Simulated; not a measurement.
# CaZn2As2: a trial structure relaxed

Where does CaZn2As2 go from the start given, structure reported for this formula (P-3m1, No. 164)?

Program: an electronic-structure code. Level of theory: DFT PBEsol, scalar-relativistic, plane waves, PAW. These are calculated values, not measurements.

### Step 1. The system as given

Symmetry: P-3m1, No. 164, trigonal system. The conventional cell has a = 4.162 Å, b = 4.162 Å, c = 7.010 Å, α = 90.00°, β = 90.00°, γ = 120.00°. Around Ca (site symmetry -3m) lie 6 As at 3.01 Å. Around Zn (site symmetry 3m) lie 4 As at 2.53 to 2.61 Å. Around As (site symmetry 3m) lie 4 Zn at 2.53 to 2.61 Å and 3 Ca at 3.01 Å.

Coordinates:

```xyz
5
Lattice="4.1620 0.0000 0.0000 -2.0810 3.6044 0.0000 0.0000 0.0000 7.0100" Properties=species:S:1:pos:R:3 pbc="T T T"
Ca    0.0000    0.0000    0.0000
Zn    0.0000    2.4029    4.4184
Zn    2.0810    1.2015    2.5916
As    0.0000    2.4029    1.8107
As    2.0810    1.2015    5.1993
```

### Step 2. A first look at the start

Contents of input.yaml:

```yaml
crystal:
  lattice:
    - [4.1620009827, 0.0, 0.0]
    - [-2.0810004914, 3.6043985816, 0.0]
    - [0.0, 0.0, 7.01]
  atoms:
    - { symbol: Ca, position: [0.0, 0.0, 0.0] }
    - { symbol: Zn, position: [0.3333333333, 0.6666666667, 0.6303] }
    - { symbol: Zn, position: [0.6666666667, 0.3333333333, 0.3697] }
    - { symbol: As, position: [0.3333333333, 0.6666666667, 0.2583] }
    - { symbol: As, position: [0.6666666667, 0.3333333333, 0.7417] }
basis:
  ecutwfc: 420
kpoints:
  mp_grid: { grid: [6, 6, 4] }
hamiltonian:
  xc: pbesol
scf:
  occupations: { method: gaussian, width: 0.1 }
  lower_state_search: "off"
output:
  forces: true
  stress: true
  eigenvalues: true
```

Started as:

```
$ dft run input.yaml --threads 1 --pin off --max-ram 2560MiB --backend cpu --events-out ev --progress --plain --runs-dir out
```

Output (excerpt; [...] marks lines left out):

```text
Warning: RAYON_NUM_THREADS=1 ignored (pool sized by the plan → 1); use --threads N
[...]
Pseudopotentials: kind: paw
Pseudopotential: Ca, paw, valence charge 10, recommended cutoff 420 eV (normal), Ca.paw
Pseudopotential: Zn, paw, valence charge 12, recommended cutoff 420 eV (normal), Zn.paw
Pseudopotential: As, paw, valence charge 15, recommended cutoff 420 eV (normal), As.paw
Functional definition: PBEsol
[...]
Crystal: 5 atoms, lattice volume = 105.161 Å³
Basis set: ecut = 420 eV, 2045 PW (Γ), exchange–correlation on 60×60×96 points (8 copies of the dense FFT grid, shifted against one another)
Bands: 39, of which v1, the nominal top of the filled ones, is band 32 counted from 1 (31 counted from 0)
Symmetry: 12 space group operations
Space group: P-3m1 (ITA 164), of the structure as read, at distance tolerance 4.7e-5 Å
k-points: 24 of 144
[...]
SCF iter   1: F=—  HF=-17984.819768 eV  |F-HF|=—  |Δ(HF+E_count)|=         —  Δρ=3.65e-3  dr2=1.69e-2  ethr=1.77e-3  ⟨swp⟩=8.2  Hψ=4204  notcnv=0
[...]
SCF iter   8: F=-17984.814947 eV  HF=-17984.814947 eV  |F-HF|=2.08e-8  |Δ(HF+E_count)|=   3.07e-7  Δρ=4.69e-6  dr2=3.30e-8  ethr=1.56e-10  ⟨swp⟩=7.3  Hψ=3923  notcnv=0
[...]
SCF converged after 8 iterations
Free energy (F): -17984.814947 eV
[...]
E sigma→0 (E₀):  -17984.814929 eV
Entropy (-TS):   -0.000035 eV (-0.007 meV/atom)
Fermi energy:    9.398911 eV
[...]
--- Forces (eV/Å), atoms counted from 1 ---
  atom   1  Ca     0.00000000     0.00000000     0.00000000
  atom   2  Zn     0.00000000    -0.00000000     0.00137530
  atom   3  Zn    -0.00000000     0.00000000    -0.00137530
  atom   4  As     0.00000000     0.00000000     0.06086297
  atom   5  As    -0.00000000     0.00000000    -0.06086297
[...]
--- Stress (GPa, compression-positive) ---
       -2.119766       0.000000      -0.000000
        0.000000      -2.119766      -0.000000
       -0.000000      -0.000000      -2.324462
  P = ⅓ Tr σ = -2.1880 GPa (-21.880 kbar)
--- Band table (eV; the first three rows and the last of 24) ---
[...]
```

It took 11 s on 1 thread of Arm Neoverse N1, shared host; peak memory 0.4 GiB.

Read-out: pressure -2.2 GPa, largest force 0.06 eV/Å, gap on this mesh 0.38 eV. By this gap the next run takes a mesh of 12×12×6 and a smearing of 0.02 eV.

### Step 3. Full relaxation

input.yaml, as its differences from that of step 2:

```diff
@@ -14,3 +14,3 @@
 kpoints:
-  mp_grid: { grid: [6, 6, 4] }
+  mp_grid: { grid: [12, 12, 6] }
 hamiltonian:
@@ -18,4 +18,3 @@
 scf:
-  occupations: { method: gaussian, width: 0.1 }
-  lower_state_search: "off"
+  occupations: { method: gaussian, width: 0.02 }
 output:
@@ -24 +23,6 @@
   eigenvalues: true
+relax:
+  adjacent_minimum: "off"
+  f_tol: 0.01
+  max_steps: 80
+  cell: { stress_tol: 0.05 }
```

Started as:

```
$ dft run input.yaml --threads 1 --pin off --max-ram 2560MiB --backend cpu --events-out ev --progress --plain --runs-dir out
```

Output:

```text
Warning: RAYON_NUM_THREADS=1 ignored (pool sized by the plan → 1); use --threads N
Engine: dft, aarch64-unknown-linux-gnu
[... 5 set-up lines as earlier in the session ...]
  exchange = pbesol_x
  correlation = pbesol_c
Crystal: 5 atoms, lattice volume = 105.161 Å³
Basis set: ecut = 420 eV, 2045 PW (Γ), exchange–correlation on 60×60×96 points (8 copies of the dense FFT grid, shifted against one another)
Bands: 39, of which v1, the nominal top of the filled ones, is band 32 counted from 1 (31 counted from 0)
[... 2 set-up lines as earlier in the session ...]
k-points: 100 of 864
Non-local potential: Ca, projectors of the file, l = 0: 3, l = 1: 2, l = 2: 2
Non-local potential: Zn, projectors of the file, l = 0: 2, l = 1: 2, l = 2: 3, l = 3: 1
Non-local potential: As, projectors of the file, l = 0: 2, l = 1: 2, l = 2: 3, l = 3: 1
PAW form: soft (Blöchl's): semilocal exchange-correlation on the pseudo side does not see the compensation charge
PAW frozen core: Ca, regenerated for the run's functional, and the local potential with it (the file was generated under x = pbe(κ = 0.804, μ = 0.2195149727645171), c = pbe(β = 0.06672455060314922))
PAW frozen core: Zn, regenerated for the run's functional, and the local potential with it (the file was generated under x = pbe(κ = 0.804, μ = 0.2195149727645171), c = pbe(β = 0.06672455060314922))
PAW frozen core: As, regenerated for the run's functional, and the local potential with it (the file was generated under x = pbe(κ = 0.804, μ = 0.2195149727645171), c = pbe(β = 0.06672455060314922))
PAW one-centre angular grid: Ca, 110 points (default); XC on 64 Gauss nodes
PAW one-centre angular grid: Zn, 590 points (default); XC on 64 Gauss nodes
PAW one-centre angular grid: As, 590 points (default); XC on 64 Gauss nodes
Initial density: superposition of atomic densities (neutral atoms: chi_scale 0, normalization atom), corrected by the library's trained network
Initial wavefunctions: pseudopotential atomic-orbital guess
Functional: x = pbesol(κ = 0.804, μ = 0.12345679012345678), c = pbesol(β = 0.046)
SCF iter   1: F=—  HF=-17984.840976 eV  |F-HF|=—  |Δ(HF+E_count)|=         —  Δρ=3.86e-3  dr2=1.95e-2  ethr=1.77e-3  ⟨swp⟩=8.4  Hψ=17560  notcnv=0  defer=2
preconditioner: auto → Resta (q_TF=auto, 2.512 Å⁻¹)  ε∞=5.1  [insulator: Δε(μ)=0.344 eV  Ē_g=11.615 eV  σ=0.020 eV  W_gap=1.00  n_scr=34 (ndim 8)  ℏωp=23.5 eV  f_vac=0.025  D(μ)=0.00/eV (n_scr^D=0)  ε∞_Penn≈5.1]
SCF iter   2: F=—  HF=-17984.836435 eV  |F-HF|=—  |Δ(HF+E_count)|=   4.54e-3  Δρ=1.68e-3  dr2=4.65e-3  ethr=3.05e-5  ⟨swp⟩=2.2  Hψ=6989  notcnv=0  defer=216
SCF iter   3: F=—  HF=-17984.835878 eV  |F-HF|=—  |Δ(HF+E_count)|=   5.57e-4  Δρ=1.12e-3  dr2=1.39e-3  ethr=7.27e-6  ⟨swp⟩=2.0  Hψ=5772  notcnv=0  defer=216
SCF iter   4: F=—  HF=-17984.835682 eV  |F-HF|=—  |Δ(HF+E_count)|=   1.96e-4  Δρ=4.59e-4  dr2=1.96e-4  ethr=2.17e-6  ⟨swp⟩=2.0  Hψ=5398  notcnv=0  defer=216
SCF iter   5: F=—  HF=-17984.835683 eV  |F-HF|=—  |Δ(HF+E_count)|=   1.24e-6  Δρ=1.61e-4  dr2=3.54e-5  ethr=3.06e-7  ⟨swp⟩=2.0  Hψ=5310  notcnv=0  defer=216
SCF iter   6: F=—  HF=-17984.835689 eV  |F-HF|=—  |Δ(HF+E_count)|=   5.66e-6  Δρ=4.06e-5  dr2=2.36e-6  ethr=5.53e-8  ⟨swp⟩=2.1  Hψ=5627  notcnv=0  defer=216
SCF iter   7: F=—  HF=-17984.835690 eV  |F-HF|=—  |Δ(HF+E_count)|=   5.95e-7  Δρ=1.66e-5  dr2=3.31e-7  ethr=3.69e-9  ⟨swp⟩=2.0  Hψ=6784  notcnv=0  defer=216
SCF iter   8: F=-17984.835690 eV  HF=-17984.835690 eV  |F-HF|=2.37e-8  |Δ(HF+E_count)|=   3.40e-7  Δρ=4.97e-6  dr2=3.78e-8  ethr=1.56e-10  ⟨swp⟩=8.4  Hψ=17417  notcnv=0
SCF 1 converged in 8 iterations: F = -17984.835690 eV  dr2 = 3.78e-8
relax step   1: F+E_penalty+E_count = -17984.83568994 eV  Δ(F+E_penalty+E_count) = +0.000e0 eV  max|allowed force component| = 7.007e-2 eV/Å  Δτ_max = 0.0000 Å  P = -2.180 GPa  Ω = 105.161 Å³  (8 SCF iters, dr2 threshold 1.00e-7 eV, accepted)
Crystal: 5 atoms, lattice volume = 101.219 Å³
Basis set: ecut = 420 eV, 1979 PW (Γ), exchange–correlation on 60×60×96 points (8 copies of the dense FFT grid, shifted against one another)
Initial density: handed on by an earlier stage of this run
Initial wavefunctions: those handed on with the density
iter 1 solved again at ethr=5.69e-5 eV; its pass at ethr=3.10e-3 eV (dr2=3.64e-2 eV) is discarded
SCF iter   1: F=—  HF=-17984.868855 eV  |F-HF|=—  |Δ(HF+E_count)|=         —  Δρ=2.87e-3  dr2=3.65e-2  ethr=5.69e-5  ⟨swp⟩=1.8  Hψ=18584  notcnv=0
preconditioner: auto → Resta (q_TF=auto, 2.528 Å⁻¹)  ε∞=5.2  [insulator: Δε(μ)=0.500 eV  Ē_g=11.685 eV  σ=0.020 eV  W_gap=1.00  n_scr=22 (ndim 8)  ℏωp=23.9 eV  f_vac=0.018  D(μ)=0.00/eV (n_scr^D=0)  ε∞_Penn≈5.2]
SCF iter   2: F=—  HF=-17984.861972 eV  |F-HF|=—  |Δ(HF+E_count)|=   6.88e-3  Δρ=1.17e-3  dr2=4.35e-3  ethr=5.69e-5  ⟨swp⟩=3.0  Hψ=5313  notcnv=0
SCF iter   3: F=—  HF=-17984.860969 eV  |F-HF|=—  |Δ(HF+E_count)|=   1.00e-3  Δρ=9.48e-4  dr2=8.69e-4  ethr=6.79e-6  ⟨swp⟩=2.0  Hψ=6205  notcnv=0
SCF iter   4: F=—  HF=-17984.860644 eV  |F-HF|=—  |Δ(HF+E_count)|=   3.25e-4  Δρ=3.05e-4  dr2=1.15e-4  ethr=1.36e-6  ⟨swp⟩=2.0  Hψ=5609  notcnv=0
SCF iter   5: F=—  HF=-17984.860630 eV  |F-HF|=—  |Δ(HF+E_count)|=   1.41e-5  Δρ=7.47e-5  dr2=9.95e-6  ethr=1.80e-7  ⟨swp⟩=2.0  Hψ=5719  notcnv=0
SCF iter   6: F=—  HF=-17984.860632 eV  |F-HF|=—  |Δ(HF+E_count)|=   1.38e-6  Δρ=2.89e-5  dr2=1.47e-6  ethr=1.55e-8  ⟨swp⟩=2.0  Hψ=7000  notcnv=0
SCF iter   7: F=-17984.860632 eV  HF=-17984.860632 eV  |F-HF|=1.71e-7  |Δ(HF+E_count)|=   1.96e-7  Δρ=1.64e-5  dr2=3.08e-7  ethr=7.81e-10  ⟨swp⟩=5.7  Hψ=16742  notcnv=0
SCF 2 converged in 7 iterations: F = -17984.860632 eV  dr2 = 3.08e-7
relax step   2: F+E_penalty+E_count = -17984.86063190 eV  Δ(F+E_penalty+E_count) = -2.494e-2 eV  max|allowed force component| = 1.023e-1 eV/Å  Δτ_max = 0.0204 Å  P = +0.052 GPa  Ω = 101.219 Å³  energy of the carried Pulay correction = +1.113e-3 eV  (7 SCF iters, dr2 threshold 5.00e-7 eV, accepted)
Crystal: 5 atoms, lattice volume = 101.520 Å³
iter 1 solved again at ethr=1.31e-6 eV; its pass at ethr=3.10e-3 eV (dr2=8.35e-4 eV) is discarded
SCF iter   1: F=—  HF=-17984.862175 eV  |F-HF|=—  |Δ(HF+E_count)|=         —  Δρ=8.93e-4  dr2=8.24e-4  ethr=1.31e-6  ⟨swp⟩=2.5  Hψ=17711  notcnv=0
preconditioner: auto → Resta (q_TF=auto, 2.526 Å⁻¹)  ε∞=5.1  [insulator: Δε(μ)=0.454 eV  Ē_g=11.772 eV  σ=0.020 eV  W_gap=1.00  n_scr=22 (ndim 8)  ℏωp=23.9 eV  f_vac=0.019  D(μ)=0.00/eV (n_scr^D=0)  ε∞_Penn≈5.1]
SCF iter   2: F=—  HF=-17984.861968 eV  |F-HF|=—  |Δ(HF+E_count)|=   2.07e-4  Δρ=4.56e-4  dr2=1.88e-4  ethr=1.29e-6  ⟨swp⟩=2.0  Hψ=4206  notcnv=0
SCF iter   3: F=—  HF=-17984.861898 eV  |F-HF|=—  |Δ(HF+E_count)|=   7.01e-5  Δρ=6.31e-5  dr2=4.96e-6  ethr=2.94e-7  ⟨swp⟩=2.0  Hψ=6599  notcnv=0
SCF iter   4: F=—  HF=-17984.861896 eV  |F-HF|=—  |Δ(HF+E_count)|=   1.85e-6  Δρ=3.45e-5  dr2=7.69e-7  ethr=7.81e-10  ⟨swp⟩=7.1  Hψ=20195  notcnv=0
SCF iter   5: F=-17984.861895 eV  HF=-17984.861896 eV  |F-HF|=3.19e-7  |Δ(HF+E_count)|=   3.32e-8  Δρ=1.77e-5  dr2=2.54e-7  ethr=7.81e-10  ⟨swp⟩=5.4  Hψ=15829  notcnv=0
SCF 3 converged in 5 iterations: F = -17984.861895 eV  dr2 = 2.54e-7
relax step   3: F+E_penalty+E_count = -17984.86189545 eV  Δ(F+E_penalty+E_count) = -1.264e-3 eV  max|allowed force component| = 2.131e-2 eV/Å  Δτ_max = 0.0156 Å  P = +0.016 GPa  Ω = 101.520 Å³  energy of the carried Pulay correction = +1.027e-3 eV  (5 SCF iters, dr2 threshold 5.00e-7 eV, accepted)
Crystal: 5 atoms, lattice volume = 101.525 Å³
iter 1 solved again at ethr=4.63e-8 eV; its pass at ethr=3.10e-3 eV (dr2=2.96e-5 eV) is discarded
SCF iter   1: F=—  HF=-17984.862015 eV  |F-HF|=—  |Δ(HF+E_count)|=         —  Δρ=1.84e-4  dr2=2.90e-5  ethr=4.63e-8  ⟨swp⟩=3.0  Hψ=19065  notcnv=0
preconditioner: auto → Resta (q_TF=auto, 2.526 Å⁻¹)  ε∞=5.1  [insulator: Δε(μ)=0.452 eV  Ē_g=11.761 eV  σ=0.020 eV  W_gap=1.00  n_scr=22 (ndim 8)  ℏωp=23.9 eV  f_vac=0.019  D(μ)=0.00/eV (n_scr^D=0)  ε∞_Penn≈5.1]
SCF iter   2: F=—  HF=-17984.862006 eV  |F-HF|=—  |Δ(HF+E_count)|=   8.79e-6  Δρ=8.97e-5  dr2=6.34e-6  ethr=4.52e-8  ⟨swp⟩=2.1  Hψ=4426  notcnv=0
SCF iter   3: F=—  HF=-17984.862002 eV  |F-HF|=—  |Δ(HF+E_count)|=   4.61e-6  Δρ=3.35e-5  dr2=7.20e-7  ethr=9.90e-9  ⟨swp⟩=2.0  Hψ=5496  notcnv=0
SCF iter   4: F=—  HF=-17984.862001 eV  |F-HF|=—  |Δ(HF+E_count)|=   3.41e-7  Δρ=1.05e-5  dr2=1.35e-7  ethr=1.12e-9  ⟨swp⟩=2.0  Hψ=5524  notcnv=0
SCF iter   5: F=-17984.862001 eV  HF=-17984.862001 eV  |F-HF|=8.38e-9  |Δ(HF+E_count)|=   2.16e-8  Δρ=3.14e-6  dr2=1.55e-8  ethr=4.44e-11  ⟨swp⟩=4.2  Hψ=13927  notcnv=0
SCF 4 converged in 5 iterations: F = -17984.862001 eV  dr2 = 1.55e-8
relax step   4: F+E_penalty+E_count = -17984.86200118 eV  Δ(F+E_penalty+E_count) = -1.057e-4 eV  max|allowed force component| = 8.260e-3 eV/Å  Δτ_max = 0.0032 Å  P = -0.013 GPa  Ω = 101.525 Å³  energy of the carried Pulay correction = +1.025e-3 eV  (5 SCF iters, dr2 threshold 2.84e-8 eV, accepted)
Initial wavefunctions: pseudopotential atomic-orbital guess (no wavefunctions were taken with the density)
iter 1 solved again at ethr=5.01e-7 eV; its pass at ethr=3.10e-3 eV (dr2=3.21e-4 eV) is discarded
SCF iter   1: F=—  HF=-17984.861016 eV  |F-HF|=—  |Δ(HF+E_count)|=         —  Δρ=4.08e-5  dr2=4.91e-7  ethr=5.01e-7  ⟨swp⟩=3.0  Hψ=26651  notcnv=0
eigensolver tolerance schedule: the retry pair's looser diagonalisation over-reported the residual by 652.30 of it (diagonalisation noise at 0.12 of the residual, at the tolerance the schedule requests for it); recorded, not acted on — ethr = c·dr2/N_el stays at c = 1.0e-1
preconditioner: auto → Resta (q_TF=auto, 2.526 Å⁻¹)  ε∞=5.1  [insulator: Δε(μ)=0.451 eV  Ē_g=11.762 eV  σ=0.020 eV  W_gap=1.00  n_scr=22 (ndim 8)  ℏωp=23.9 eV  f_vac=0.019  D(μ)=0.00/eV (n_scr^D=0)  ε∞_Penn≈5.1]
SCF iter   2: F=—  HF=-17984.861010 eV  |F-HF|=—  |Δ(HF+E_count)|=   6.18e-6  Δρ=6.30e-5  dr2=2.08e-6  ethr=7.68e-10  ⟨swp⟩=2.2  Hψ=7092  notcnv=0
SCF iter   3: F=—  HF=-17984.861010 eV  |F-HF|=—  |Δ(HF+E_count)|=   1.33e-7  Δρ=1.14e-5  dr2=5.53e-8  ethr=7.68e-10  ⟨swp⟩=2.2  Hψ=5681  notcnv=0
SCF iter   4: F=—  HF=-17984.861010 eV  |F-HF|=—  |Δ(HF+E_count)|=   1.49e-7  Δρ=2.31e-6  dr2=4.29e-9  ethr=8.64e-11  ⟨swp⟩=2.0  Hψ=5790  notcnv=0
SCF iter   5: F=—  HF=-17984.861010 eV  |F-HF|=—  |Δ(HF+E_count)|=   2.05e-9  Δρ=1.54e-6  dr2=9.52e-10  ethr=6.71e-12  ⟨swp⟩=2.0  Hψ=7000  notcnv=0
SCF iter   6: F=—  HF=-17984.861010 eV  |F-HF|=—  |Δ(HF+E_count)|=   2.83e-9  Δρ=3.54e-7  dr2=9.17e-11  ethr=1.49e-12  ⟨swp⟩=2.0  Hψ=6600  notcnv=0
SCF iter   7: F=-17984.861010 eV  HF=-17984.861010 eV  |F-HF|=3.64e-12  |Δ(HF+E_count)|=  6.91e-11  Δρ=7.47e-8  dr2=9.14e-12  ethr=1.00e-12  ⟨swp⟩=4.0  Hψ=13734  notcnv=0
SCF 5 converged in 7 iterations: F = -17984.861010 eV  dr2 = 9.14e-12
relax step   5: F+E_penalty+E_count = -17984.86100974 eV  Δ(F+E_penalty+E_count) = +9.914e-4 eV  max|allowed force component| = 8.328e-3 eV/Å  Δτ_max = 0.0000 Å  P = -0.015 GPa  Ω = 101.525 Å³  stress off target by 3.43e-2 GPa  SCF on the basis re-selected at this cell (its energy is not comparable with the rows above)  (7 SCF iters)
basis re-selected at this cell: Δ(F+E_penalty+E_count) = +9.914e-4 eV, ΔP = -0.002 GPa vs the last step (what re-selecting the basis moved, of the pressure what is left beyond the Pulay correction that the steps carried, after the strain that the cell walked since its last selection, with what the two solves' SCF thresholds leave and, on support functions, any second-order correction that the steps lacked; it is no measure of the basis error at this ecutwfc). This SCF's stress stands 3.43e-2 GPa from its target on what of the cell is left free (relax.cell.stress_tol is 5.00e-2 GPa) and its largest allowed force component is 8.33e-3 eV/Å (relax.f_tol is 1.00e-2 eV/Å): within both
SCF converged after 7 iterations
Free energy (F): -17984.861010 eV
Harris-Foulkes:  -17984.861010 eV  (|F-HF|=3.64e-12)
Internal energy: -17984.861010 eV  (E = F + TS)
E sigma→0 (E₀):  -17984.861010 eV
Fermi energy:    9.906908 eV
--- Per-component energies (eV) ---
  E_band       = -527.415244
  E_kinetic    = 750.399694
  E_local      = -7854.560735  (includes V_loc(G=0)·N_el)
  E_nonlocal   = -43.411311
  E_hartree    = 3725.024389
  E_xc         = -566.912620
  E_vxc        = -437.012601  (∫ρ·V_xc dr)
  E_paw        = -8003.335041  (= ΣΔE_a)
  E_vpaw       = -392.878490  (= ΣTr[D̂ρ^β])
  E_aug_tail   = -0.000704  (compensation charges beyond the density's cutoff)
  E_ewald      = -5995.711044
  E_core_change = 3.646362  (= ΣΔE_core)
  E_smearing   = -0.000000  (= −TS)
  E_closure    = 0.000000  (closes the sum)
  Σ components = -17984.861010   (vs F -17984.861010, Δ=0.00e0)
--- Forces (eV/Å), atoms counted from 1 ---
  atom   1  Ca     0.00000000     0.00000000     0.00000000
  atom   2  Zn    -0.00000000    -0.00000000     0.00832809
  atom   3  Zn     0.00000000     0.00000000    -0.00832809
  atom   4  As    -0.00000000    -0.00000000    -0.00066949
  atom   5  As     0.00000000     0.00000000     0.00066949
  max |Σ_I F_I| component: 1.97e-17 eV/Å
--- Stress (GPa, compression-positive) ---
       -0.034274      -0.000000       0.000000
       -0.000000      -0.034274      -0.000000
        0.000000      -0.000000       0.022962
  P = ⅓ Tr σ = -0.0152 GPa (-0.152 kbar)
--- Band table (eV; the first three rows and the last of 100) ---
  k-point 0: bands = ["-31.1612", "-25.5045", "-25.5045", "-25.5043", "-25.5043", "-25.4953", "-25.4951", "-25.4917", "-25.4917", "-25.4913", "-25.4913", "-12.3357", "-12.2502", "-12.2502", "-2.6958", "-1.4978", "2.0063", "2.0063", "2.0635", "2.0635", "2.2928", "2.2958", "2.2958", "2.3906", "2.5180", "2.5180", "4.0106", "8.2094", "8.2094", "9.6024", "9.6810", "9.6810", "10.1322", "10.6978", "11.7115", "12.2151", "12.2151", "12.9976", "12.9976"]
  k-point 1: bands = ["-31.1612", "-25.5046", "-25.5046", "-25.5043", "-25.5043", "-25.4953", "-25.4951", "-25.4917", "-25.4917", "-25.4914", "-25.4914", "-12.3359", "-12.2502", "-12.2502", "-2.6430", "-1.5805", "2.0043", "2.0043", "2.0645", "2.0645", "2.2142", "2.2975", "2.2975", "2.4039", "2.5169", "2.5169", "4.2705", "8.2784", "8.2784", "8.8220", "9.5224", "9.5224", "10.1505", "11.2597", "11.9625", "12.2702", "12.2702", "13.0629", "13.0629"]
  k-point 2: bands = ["-31.1612", "-25.5046", "-25.5046", "-25.5042", "-25.5042", "-25.4952", "-25.4951", "-25.4916", "-25.4916", "-25.4914", "-25.4914", "-12.3361", "-12.2502", "-12.2502", "-2.5061", "-1.7756", "2.0005", "2.0005", "2.0666", "2.0666", "2.1093", "2.3008", "2.3008", "2.4103", "2.5148", "2.5148", "4.8598", "7.7905", "8.4790", "8.4790", "9.1689", "9.1689", "10.2000", "11.4005", "12.2507", "12.2507", "12.9148", "13.4742", "13.4742"]
  k-point 99: bands = ["-31.1551", "-25.5043", "-25.5042", "-25.5042", "-25.5034", "-25.4946", "-25.4946", "-25.4916", "-25.4915", "-25.4915", "-25.4913", "-12.3140", "-12.3140", "-12.3071", "-1.2651", "-1.2651", "2.1382", "2.1492", "2.1492", "2.2026", "2.2246", "2.3099", "2.3099", "2.4311", "2.6228", "2.6228", "4.2432", "4.2432", "5.5157", "6.5345", "7.6979", "7.6979", "11.4722", "11.4722", "13.2781", "13.9949", "13.9949", "14.0062", "14.7273"]
--- Relaxed structure (4 steps of the walk, 4 accepted, 1 SCFs on fresh bases) ---
  F+E_penalty+E_count = -17984.86100974 eV   max|allowed force component| = 8.328e-3 eV/Å   (the final SCF, on the basis selected at the relaxed cell)
  cell:  # Å, volume = 101.5251 Å³
    - [4.119912380535751, 2.857560939583736e-11, -1.3262793429143179e-17]
    - [-2.0599561902926227, 3.5679487828956944, 3.315698357279151e-18]
    - [-2.2338337334489654e-17, -6.4485225368389035e-18, 6.906639861360759]
  atoms:
    - { symbol: Ca, position: [3.390102740894234e-34, 2.0927834266392553e-35, -6.18660298137235e-21] }
    - { symbol: Zn, position: [0.33333333333333326, 0.6666666666666664, 0.6306052439765039] }
    - { symbol: Zn, position: [0.6666666666666666, 0.33333333333333326, 0.3693947560234959] }
    - { symbol: As, position: [0.33333333333333326, 0.6666666666666664, 0.2573455448880928] }
    - { symbol: As, position: [0.6666666666666666, 0.33333333333333326, 0.7426544551119071] }
```

Wall time 3.6 min (1 thread of Arm Neoverse N1, shared host); peak memory 0.59 GiB.

Relaxation path:

| step | E - E(step 1) (eV/cell) | largest force component (eV/Å) | pressure (GPa) | volume (Å³) |
| --- | --- | --- | --- | --- |
| 1 | 0.0000 | 0.0701 | -2.18 | 105.16 |
| 2 | -0.0249 | 0.1023 | 0.05 | 101.22 |
| 3 | -0.0262 | 0.0213 | 0.02 | 101.52 |
| 4 | -0.0263 | 0.0083 | -0.01 | 101.53 |
| 5 | -0.0253 | 0.0083 | -0.02 | 101.53 |

Step 1 is the start. Step 5 repeats the geometry before it on a plane-wave basis chosen anew for that cell, so its energy need not be comparable with the rows above.

|  | before | after | change |
| --- | --- | --- | --- |
| a (Å) | 4.162 | 4.120 | -1.0 % |
| b (Å) | 4.162 | 4.120 | -1.0 % |
| c (Å) | 7.010 | 6.907 | -1.5 % |
| volume (Å³/atom) | 21.03 | 20.31 | -3.5 % |
| shortest distance (Å) | 2.527 | 2.501 | -1.0 % |
| space group (0.01 Å) | P-3m1 | P-3m1 | same |

Forces and stress were held to the start's 12 operations: a distortion of lower symmetry was not tested.

(Part 1 of 2 ends here.)
